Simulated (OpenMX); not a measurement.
# TiSi in OpenMX: the effect of biaxial strain

The system is TiSi.

```
Ti Si
1.0
     1.74353   -2.03292    0.00000
     1.74353    2.03292    0.00000
     0.00000    0.00000    3.80393
Ti Si
1 1
Direct
  0.50000 0.50000 0.00000
  0.00000 0.00000 0.50000
```

The cell comes from a database or a generator and needn't be the stable form of this composition.

Alike in all runs:

| Item | Value |
| --- | --- |
| Program | OpenMX 3.8.5 |
| Task | band structure |
| Functional | PBE |
| Potentials or basis | OpenMX 2013 PBE set, Ti7.0-s3p2d2, Si7.0-s2p2d1, grid cutoff 400 Ry |
| k mesh | 7 × 7 × 5 |
| Occupations | fermi-dirac, width 0.05 eV |
| Spin | no spin polarisation |

```csv
biaxial strain,pressure (GPa)
-4 %,14.2
-2 %,?
0 %,1.1
2 %,-3.9
4 %,-7.9
```

Problem. What does the run with biaxial strain -2 % give?

Solution. Pressure 7.1 GPa.

Worked out: A parabola through the other rows of the pressure, of slope -3.27 GPa per % there, gives 7.1 GPa, against the run's 7.1.

Caveats: the basis of atomic orbitals isn't converged, which shifts pressures, moduli and gaps.

Run times: 5 timed runs behind this (PBE band structure; inputs of 2 atoms) needed 72 to 95 s of wall time each (median 83 s), on one thread of Arm Neoverse V1. Launch command: `openmx TiSi.dat -nt 1 > TiSi.std`. The hosts were shared, so the times are rough.
